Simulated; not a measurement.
**Ni, FeNi3: relaxing cell and atoms**

The task, for Ni, FeNi3: 2 runs in a chain (relaxing cell and atoms).

Computed with an electronic-structure code (DFT PBE, scalar-relativistic, plane waves, PAW, unless a step's input says otherwise).

**The experiment to reproduce.**

“Multiple origins of extra electron diffractions in fcc metals”, 2023, arxiv:2311.10326 quotes, for a bulk crystal of Ni at 300 K: lattice constant a 3.524 Å.

The results are compared with them further down.

## (1) The system as given

The structure is cubic, space group Fm-3m (No. 225). Conventional cell: a = 3.524 Å, b = 3.524 Å, c = 3.524 Å, α = 90.00°, β = 90.00°, γ = 90.00°. Ni (site symmetry m-3m) has 12 Ni at 2.49 Å as nearest neighbours.

Coordinates:

```cif
data_structure
_symmetry_space_group_name_H-M 'P 1'
_symmetry_Int_Tables_number 1
_cell_length_a 2.4918
_cell_length_b 2.4918
_cell_length_c 2.4918
_cell_angle_alpha 60.000
_cell_angle_beta 60.000
_cell_angle_gamma 60.000
_cell_volume 10.94
loop_
_atom_site_label
_atom_site_type_symbol
_atom_site_fract_x
_atom_site_fract_y
_atom_site_fract_z
_atom_site_occupancy
Ni1 Ni 0.00000 0.00000 0.00000 1
```

## (2) Relaxing cell and atoms: Ni, moments +

input.yaml

```yaml
crystal:
  lattice:
    - [0.0, 1.762, 1.762]
    - [1.762, 0.0, 1.762]
    - [1.762, 1.762, 0.0]
  atoms:
    - { symbol: Ni, position: [0.0, 0.0, 0.0], spin: 0.65 }
magnetization:
  spin_polarized: true
scf:
  occupations: { method: methfessel_paxton, width: 0.1 }
output:
  forces: true
  stress: true
  eigenvalues: true
  populations: true
  write_density: true
  write_potential: true
  elf: true
  volumetric_format: npy
hamiltonian:
  xc: pbe
kpoints:
  mp_grid: { grid: [18, 18, 18] }
relax:
  f_tol: 0.02
  adjacent_minimum: "off"
  cell: { stress_tol: 0.05, fix: [shape] }
```

On the command line:

```
> dft run input.yaml --threads 8 --pin off --max-ram 24576MiB --backend cpu --events-out ev --progress --plain --runs-dir out
```

What it wrote:

```text
Warning: RAYON_NUM_THREADS=8 ignored (pool sized by the plan → 8); use --threads N
Engine: dft, x86_64-unknown-linux-gnu
Pseudopotentials: kind: paw
Pseudopotential: Ni, paw, valence charge 18, recommended cutoff 420 eV (normal), Ni.paw
Functional definition: PBE
  parameter kappa = 0.804
  parameter beta = 0.06672455060314922
  exchange = pbe_x(kappa = kappa, mu = beta*pi^2/3)
  correlation = pbe_c(beta = beta)
Crystal: 1 atoms, lattice volume = 10.941 Å³
Basis set: ecut = 420 eV, 181 PW (Γ), exchange–correlation on 36×36×36 points (8 copies of the dense FFT grid, shifted against one another)
Bands: 14, of which v1, the nominal top of the filled ones, is band 9 counted from 1 (8 counted from 0)
Symmetry: 48 space group operations
Space group: Fm-3m (ITA 225), of the structure as read, at distance tolerance 2.2e-5 Å
Magnetic group: BNS 225.116 (UNI 1618), of the structure as read, at distance tolerance 2.2e-5 Å
k-points: 195 of 5832
Non-local potential: Ni, projectors of the file, l = 0: 3, l = 1: 2, l = 2: 3, l = 3: 1
PAW form: soft (Blöchl's): semilocal exchange-correlation on the pseudo side does not see the compensation charge
PAW one-centre angular grid: Ni, 590 points (default); XC on 64 Gauss nodes
Initial density: superposition of atomic densities (chi_scale 0.1, normalization cell)
Starting moments: Σ|m| = 0.65 μB on 1 of 1 site
Initial wavefunctions: pseudopotential atomic-orbital guess
Functional: x = pbe(κ = 0.804, μ = 0.2195149727645171), c = pbe(β = 0.06672455060314922)
SCF iter   1: F=—  HF=-5838.981591 eV  |F-HF|=—  |Δ(HF+E_count)|=         —  Δρ=7.66e-2 (↑2.29e-2 ↓7.66e-2)  dr2=6.45e-1  dr2_m=7.55e-2  M=0.699 μB ∫|m|=0.744 μB  β_m=0.30  ethr=3.10e-3  ⟨swp⟩=5.3  Hψ=28833  notcnv=0
Mixer restart at iter 1: flushing history
preconditioner: auto → none  [metal: Δε(μ)=0.007 eV  Ē_g=15.818 eV  σ=0.100 eV  W_gap=0.04  n_scr=0 (ndim 8)  ℏωp=35.5 eV  f_vac=0.000  D(μ)=1.88/eV (n_scr^D=26)]
SCF iter   2: F=—  HF=-5838.866328 eV  |F-HF|=—  |Δ(HF+E_count)|=   1.15e-1  Δρ=5.43e-2 (↑5.43e-2 ↓2.27e-2)  dr2=2.87e-1  dr2_m=3.20e-2  M=0.673 μB ∫|m|=0.729 μB  β_m=0.25  ethr=3.10e-3  ⟨swp⟩=2.6  Hψ=11466  notcnv=0  defer=205
SCF iter   3: F=—  HF=-5839.070460 eV  |F-HF|=—  |Δ(HF+E_count)|=         —  Δρ=3.87e-2 (↑3.87e-2 ↓1.98e-2)  dr2=2.50e-2  dr2_m=7.77e-2  M=0.745 μB ∫|m|=0.811 μB  β_m=0.25  ethr=1.60e-3  ⟨swp⟩=2.5  Hψ=9230  notcnv=0  defer=206
Mixer restart at iter 3: flushing history
SCF iter   4: F=—  HF=-5839.285931 eV  |F-HF|=—  |Δ(HF+E_count)|=   2.15e-1  Δρ=2.56e-2 (↑2.56e-2 ↓1.14e-2)  dr2=1.72e-2  dr2_m=2.91e-2  M=0.717 μB ∫|m|=0.788 μB  β_m=0.50  ethr=1.39e-4  ⟨swp⟩=2.5  Hψ=9484  notcnv=0  defer=205
SCF iter   5: F=—  HF=-5839.662673 eV  |F-HF|=—  |Δ(HF+E_count)|=   3.77e-1  Δρ=1.02e-2 (↑3.08e-3 ↓1.02e-2)  dr2=9.84e-3  dr2_m=2.32e-3  M=0.643 μB ∫|m|=0.730 μB  β_m=0.75  ethr=9.56e-5  ⟨swp⟩=2.0  Hψ=10844  notcnv=0  defer=205
SCF iter   6: F=—  HF=-5839.737610 eV  |F-HF|=—  |Δ(HF+E_count)|=   7.49e-2  Δρ=1.28e-2 (↑1.28e-2 ↓1.27e-2)  dr2=3.65e-2  dr2_m=1.03e-5  M=0.630 μB ∫|m|=0.723 μB  β_m=0.52  ethr=5.46e-5  ⟨swp⟩=2.0  Hψ=12933  notcnv=0  defer=217  recentre
SCF iter   7: F=—  HF=-5839.725171 eV  |F-HF|=—  |Δ(HF+E_count)|=   1.24e-2  Δρ=2.31e-3 (↑2.16e-3 ↓2.31e-3)  dr2=1.28e-3  dr2_m=1.40e-6  M=0.623 μB ∫|m|=0.715 μB  β_m=0.41  ethr=5.46e-5  ⟨swp⟩=2.2  Hψ=10611  notcnv=0  defer=212
SCF iter   8: F=—  HF=-5839.726008 eV  |F-HF|=—  |Δ(HF+E_count)|=   8.37e-4  Δρ=3.69e-4 (↑3.69e-4 ↓1.84e-4)  dr2=1.33e-5  dr2_m=3.84e-6  M=0.622 μB ∫|m|=0.714 μB  β_m=0.70  ethr=7.11e-6  ⟨swp⟩=2.1  Hψ=7595  notcnv=0  defer=220
SCF iter   9: F=—  HF=-5839.726017 eV  |F-HF|=—  |Δ(HF+E_count)|=   9.44e-6  Δρ=4.29e-4 (↑4.29e-4 ↓1.87e-4)  dr2=2.16e-5  dr2_m=1.63e-6  M=0.622 μB ∫|m|=0.714 μB  β_m=0.70  ethr=7.41e-8  ⟨swp⟩=2.0  Hψ=8851  notcnv=0  defer=220
SCF iter  10: F=—  HF=-5839.721940 eV  |F-HF|=—  |Δ(HF+E_count)|=         —  Δρ=5.58e-4 (↑9.44e-5 ↓5.58e-4)  dr2=5.46e-6  dr2_m=9.11e-6  M=0.621 μB ∫|m|=0.713 μB  β_m=0.70  ethr=7.41e-8  ⟨swp⟩=2.4  Hψ=8583  notcnv=0  defer=220
Mixer restart at iter 10: flushing history
iteration 10: the input's own smearing fills from here on; a Gaussian of 0.1 eV has filled iterations ahead of it
SCF iter  11: F=—  HF=-5839.721950 eV  |F-HF|=—  |Δ(HF+E_count)|=   9.87e-6  S|Δr|=    0.00e0  Δρ=2.91e-4 (↑2.44e-4 ↓2.91e-4)  dr2=1.03e-5  dr2_m=1.80e-6  M=0.621 μB ∫|m|=0.714 μB  β_m=0.79  ethr=3.03e-8  ⟨swp⟩=2.5  Hψ=8373  notcnv=0  defer=220
SCF iter  12: F=—  HF=-5839.721965 eV  |F-HF|=—  |Δ(HF+E_count)|=   1.44e-5  S|Δr|=    0.00e0  Δρ=5.77e-4 (↑4.97e-4 ↓5.77e-4)  dr2=6.71e-5  dr2_m=5.07e-7  M=0.620 μB ∫|m|=0.713 μB  β_m=0.48  ethr=3.03e-8  ⟨swp⟩=2.0  Hψ=8916  notcnv=0  defer=220  recentre
SCF iter  13: F=—  HF=-5839.721951 eV  |F-HF|=—  |Δ(HF+E_count)|=   1.38e-5  S|Δr|=    0.00e0  Δρ=4.62e-5 (↑1.45e-5 ↓4.62e-5)  dr2=4.88e-8  dr2_m=8.33e-8  M=0.620 μB ∫|m|=0.713 μB  β_m=0.77  ethr=3.03e-8  ⟨swp⟩=2.0  Hψ=8914  notcnv=0  defer=220
SCF iter  14: F=-5839.721951 eV  HF=-5839.721951 eV  |F-HF|=1.98e-9  |Δ(HF+E_count)|=   1.51e-7  S|Δr|=    0.00e0  Δρ=5.97e-6 (↑5.97e-6 ↓1.06e-6)  dr2=2.50e-9  dr2_m=6.87e-10  M=0.620 μB ∫|m|=0.714 μB  ethr=2.71e-10  ⟨swp⟩=9.3  Hψ=33139  notcnv=0
SCF 1 converged in 14 iterations: F = -5839.721951 eV  dr2 = 2.50e-9
relax step   1: F+E_penalty+E_count = -5839.72195103 eV  Δ(F+E_penalty+E_count) = +0.000e0 eV  max|allowed force component| = 0.000e0 eV/Å  Δτ_max = 0.0000 Å  P = -1.142 GPa  Ω = 10.941 Å³  fix = [alpha, beta, gamma, b/a, c/a]  (14 SCF iters, dr2 threshold 1.00e-7 eV, accepted)
[... 11 lines left out ...]
relax step   2: F+E_penalty+E_count = -5839.72213176 eV  Δ(F+E_penalty+E_count) = -1.807e-4 eV  max|allowed force component| = 0.000e0 eV/Å  Δτ_max = 0.0000 Å  P = -0.576 GPa  Ω = 10.909 Å³  energy of the carried Pulay correction = +1.132e-5 eV  fix = [alpha, beta, gamma, b/a, c/a]  (4 SCF iters, dr2 threshold 1.00e-7 eV, accepted)
[... 10 lines left out ...]
relax step   3: F+E_penalty+E_count = -5839.72220013 eV  Δ(F+E_penalty+E_count) = -6.837e-5 eV  max|allowed force component| = 0.000e0 eV/Å  Δτ_max = 0.0000 Å  P = +0.007 GPa  Ω = 10.877 Å³  energy of the carried Pulay correction = +2.281e-5 eV  fix = [alpha, beta, gamma, b/a, c/a]  (5 SCF iters, dr2 threshold 1.00e-7 eV, accepted)
[... 11 lines left out ...]
relax step   4: F+E_penalty+E_count = -5839.72217651 eV  Δ(F+E_penalty+E_count) = +2.362e-5 eV  max|allowed force component| = 0.000e0 eV/Å  Δτ_max = 0.0000 Å  P = +0.012 GPa  Ω = 10.877 Å³  fix = [alpha, beta, gamma, b/a, c/a]  stress off target by 1.15e-2 GPa on what of the cell is left free  SCF on the basis re-selected at this cell (its energy is not comparable with the rows above)  (6 SCF iters)
basis re-selected at this cell: Δ(F+E_penalty+E_count) = +2.362e-5 eV, ΔP = +0.005 GPa vs the last step (what re-selecting the basis moved, of the pressure what is left beyond the Pulay correction that the steps carried, after the strain that the cell walked since its last selection, with what the two solves' SCF thresholds leave and, on support functions, any second-order correction that the steps lacked; it is no measure of the basis error at this ecutwfc). This SCF's stress stands 1.15e-2 GPa from its target on what of the cell is left free (relax.cell.stress_tol is 5.00e-2 GPa) and its largest allowed force component is 0.00e0 eV/Å (relax.f_tol is 2.00e-2 eV/Å): within both
SCF converged after 6 iterations
Stability not checked: this state was not tested for a lower state beside it, because cold or Methfessel-Paxton smearing, or corrected tetrahedra, fill the levels in a way that the test cannot read (fill_not_monotonic; see scf.lower_state_search)
Magnetization: 0.6200 μB (9.3100 up, 8.6900 down)
Absolute magnetization: 0.7130 μB (∫|ρ↑−ρ↓|, with the PAW one-centre terms)
Spin contamination: 0.0069 ħ² per cell (⟨S²⟩ above its minimum at these occupations)
Per-site moments (μB) at R_I (Å): [(0.6591263887255069, 1.0258931184582452)]
Free energy (F): -5839.722177 eV
Harris-Foulkes:  -5839.722177 eV  (|F-HF|=2.73e-12)
Internal energy: -5839.722722 eV  (E = F + TS)
E sigma→0 (E₀):  -5839.722313 eV
Entropy (-TS):   0.000545 eV (0.545 meV/atom)
Fermi energy:    18.199125 eV
--- Per-component energies (eV) ---
  E_band       = -284.193262
  E_kinetic    = 282.125282
  E_local      = -3436.649921  (includes V_loc(G=0)·N_el)
  E_nonlocal   = 635.529444
  E_hartree    = 1434.595726
  E_xc         = -84.806212
  E_vxc        = -109.357885  (∫ρ·V_xc dr)
  E_paw        = -1629.633100  (= ΣΔE_a)
  E_vpaw       = -525.032164  (= ΣTr[D̂ρ^β])
  E_aug_tail   = 0.000582  (compensation charges beyond the density's cutoff)
  E_ewald      = -3040.884523
  E_smearing   = 0.000545  (= −TS)
  E_closure    = 0.000000  (closes the sum)
  Σ components = -5839.722177   (vs F -5839.722177, Δ=0.00e0)
--- Forces (eV/Å), atoms counted from 1 ---
  atom   1  Ni    -0.00000000     0.00000000    -0.00000000
  max |Σ_I F_I| component: 1.36e-31 eV/Å
--- Stress (GPa, compression-positive) ---
        0.011532      -0.000000      -0.000000
       -0.000000       0.011532      -0.000000
       -0.000000      -0.000000       0.011532
  P = ⅓ Tr σ = 0.0115 GPa (0.115 kbar)
--- Band table (eV; the first three rows and the last of 390) ---
  k-point 0 ↑: bands = ["-85.4779", "-45.7351", "-45.7351", "-45.7351", "9.0632", "15.7288", "15.7288", "15.7288", "16.9313", "16.9313", "41.6802", "45.6561", "45.6561", "45.6561"]
  k-point 1 ↑: bands = ["-85.4769", "-45.7418", "-45.7361", "-45.7361", "9.1842", "15.6971", "15.7562", "15.7562", "16.9195", "16.9195", "41.2981", "44.0531", "45.3207", "45.3207"]
  k-point 2 ↑: bands = ["-85.4740", "-45.7609", "-45.7389", "-45.7389", "9.5420", "15.6113", "15.8284", "15.8284", "16.8938", "16.8938", "39.4719", "42.8689", "44.7000", "44.7000"]
  k-point 194 ↓: bands = ["-84.6013", "-45.0834", "-45.0609", "-45.0089", "14.7183", "15.4470", "15.9594", "17.4457", "18.5912", "25.2175", "26.8743", "28.1961", "29.4394", "46.7171"]
--- Relaxed structure (3 steps of the walk, 3 accepted, 1 SCFs on fresh bases) ---
  F+E_penalty+E_count = -5839.72217651 eV   max|allowed force component| = 0.000e0 eV/Å   (the final SCF, on the basis selected at the relaxed cell)
  cell:  # Å, volume = 10.8773 Å³
    - [6.375255735363386e-20, 1.758584195962277, 1.758584195962277]
    - [1.758584195962277, 1.7367569222691005e-19, 1.758584195962277]
    - [1.758584195962277, 1.758584195962277, 7.352989729035987e-21]
  atoms:
    - { symbol: Ni, position: [0.0, 0.0, 0.0] }
--- Löwdin populations: 1 site ---
  site symbol       q [e]    m [muB]
     0     Ni     17.7789     0.6502
  spilling = 0.012286 (of n_electrons = 18.000000)
```

It took 4 s on 8 threads of Intel Xeon Platinum 8488C (Sapphire Rapids), shared host; peak memory 0.4 GiB.

Relaxation path:

```csv
step,E - E(step 1) (eV/cell),largest force component (eV/Å),pressure (GPa),volume (Å³)
1,0.0000,0.0000,-1.14,10.94
2,-0.0002,0.0000,-0.58,10.91
3,-0.0002,0.0000,0.01,10.88
4,-0.0002,0.0000,0.01,10.88
```

Step 1 is the start. Step 4 repeats the geometry before it on a plane-wave basis chosen anew for that cell, so its energy need not be comparable with the rows above.

Lengths and angles in the start's conventional setting:

|  | before | after | change |
| --- | --- | --- | --- |
| a (Å) | 3.524 | 3.517 | -0.2 % |
| b (Å) | 3.524 | 3.517 | -0.2 % |
| c (Å) | 3.524 | 3.517 | -0.2 % |
| volume (Å³/atom) | 10.94 | 10.88 | -0.6 % |
| shortest distance (Å) | 2.492 | 2.487 | -0.2 % |
| space group (0.01 Å) | Fm-3m | Fm-3m | same |

Forces and stress were held to the start's 48 operations: a distortion of lower symmetry was not tested.

Site by site:

| atom | moment in the atom's sphere (μB) | Löwdin electrons |
| --- | --- | --- |
| Ni1 | 0.66 | 17.78 |

The Löwdin counts miss 0.22 of the 18 electrons, which the atomic orbitals do not span, so they are no charges.

Axes a, b and c in the maps are those of this run's conventional cell (a, b, c = 3.517, 3.517, 3.517 Å).

Density in a lattice plane of the grid's cell (edges 3.52 and 3.52 Å, at 0.000 of the third edge), which holds Ni.

Values in e/Å³, 12 rows by 12 columns:
```
29.26 14.98  2.71  0.61  0.26  0.21  0.19  0.21  0.26  0.61  2.70 15.06
 4.41  2.71  0.86  0.39  0.27  0.26  0.26  0.26  0.27  0.39  0.85  2.70
 0.79  0.61  0.39  0.34  0.39  0.61  0.79  0.61  0.39  0.33  0.39  0.61
 0.26  0.26  0.27  0.39  0.86  2.71  4.41  2.70  0.85  0.39  0.27  0.26
 0.19  0.21  0.26  0.61  2.71 14.98 29.26 15.06  2.70  0.61  0.26  0.21
 0.18  0.19  0.26  0.79  4.41 29.26 60.66 29.26  4.41  0.79  0.26  0.19
 0.19  0.21  0.26  0.61  2.70 15.06 29.26 14.98  2.71  0.61  0.26  0.21
 0.26  0.26  0.27  0.39  0.85  2.70  4.41  2.71  0.86  0.39  0.27  0.26
 0.79  0.61  0.39  0.33  0.39  0.61  0.79  0.61  0.39  0.34  0.39  0.61
 4.41  2.70  0.85  0.39  0.27  0.26  0.26  0.26  0.27  0.39  0.86  2.71
29.26 15.06  2.70  0.61  0.26  0.21  0.19  0.21  0.26  0.61  2.71 14.98
60.66 29.26  4.41  0.79  0.26  0.19  0.18  0.19  0.26  0.79  4.41 29.26
```
Columns run along the first of these edges and rows up along the second, over one cell in 12 and 12 even steps from the bottom left corner. Atoms in the plane (fractional): Ni at (0.00, 0.00), Ni at (0.50, 0.50).

ELF in the same plane.

Ten even steps from '0' (0.17) to '9' (0.74):
```
875321000011111000012357
553210000111111100001235
332100001100000110000123
110000010000000001000001
000000100000000000000000
000001000001110000010000
000110000123332100001100
111100001235553210000111
111000012357875321000011
111000012468986421000011
111000012357875321000011
111100001235553210000111
000110000123332100001100
000001000001110000010000
000000000000000000100000
110000010000000001000001
332100001100000110000123
553210000111111100001235
875321000011111000012357
986421000011111000012468
```
Columns run along the first of these edges and rows up along the second, over one cell in 24 and 20 even steps from the bottom left corner. Atoms in the plane (fractional): Ni at (0.00, 0.00), Ni at (0.50, 0.50).

Both are smooth fields of the valence electrons: close to the nuclei they are not physical.

Spin density (up less down) in a lattice plane of the grid's cell (edges 3.52 and 3.52 Å, at 0.000 of the third edge), which holds Ni.

Values in e/Å³, 12 rows by 12 columns:
```
 1.24  0.65  0.09  0.01 -0.01 -0.01 -0.01 -0.01 -0.01  0.01  0.09  0.66
 0.08  0.09  0.03  0.00 -0.01 -0.01 -0.01 -0.01 -0.01  0.00  0.03  0.09
 0.01  0.01  0.00 -0.01  0.00  0.01  0.01  0.01  0.00 -0.01  0.00  0.01
-0.01 -0.01 -0.01  0.00  0.03  0.09  0.08  0.09  0.03  0.00 -0.01 -0.01
-0.01 -0.01 -0.01  0.01  0.09  0.65  1.24  0.66  0.09  0.01 -0.01 -0.01
-0.01 -0.01 -0.01  0.01  0.08  1.24  2.83  1.24  0.08  0.01 -0.01 -0.01
-0.01 -0.01 -0.01  0.01  0.09  0.66  1.24  0.65  0.09  0.01 -0.01 -0.01
-0.01 -0.01 -0.01  0.00  0.03  0.09  0.08  0.09  0.03  0.00 -0.01 -0.01
 0.01  0.01  0.00 -0.01  0.00  0.01  0.01  0.01  0.00 -0.01  0.00  0.01
 0.08  0.09  0.03  0.00 -0.01 -0.01 -0.01 -0.01 -0.01  0.00  0.03  0.09
 1.24  0.66  0.09  0.01 -0.01 -0.01 -0.01 -0.01 -0.01  0.01  0.09  0.65
 2.83  1.24  0.08  0.01 -0.01 -0.01 -0.01 -0.01 -0.01  0.01  0.08  1.24
```
Columns run along the first of these edges and rows up along the second, over one cell in 12 and 12 even steps from the bottom left corner. Atoms in the plane (fractional): Ni at (0.00, 0.00), Ni at (0.50, 0.50).

(Part 1 of 2 ends here.)
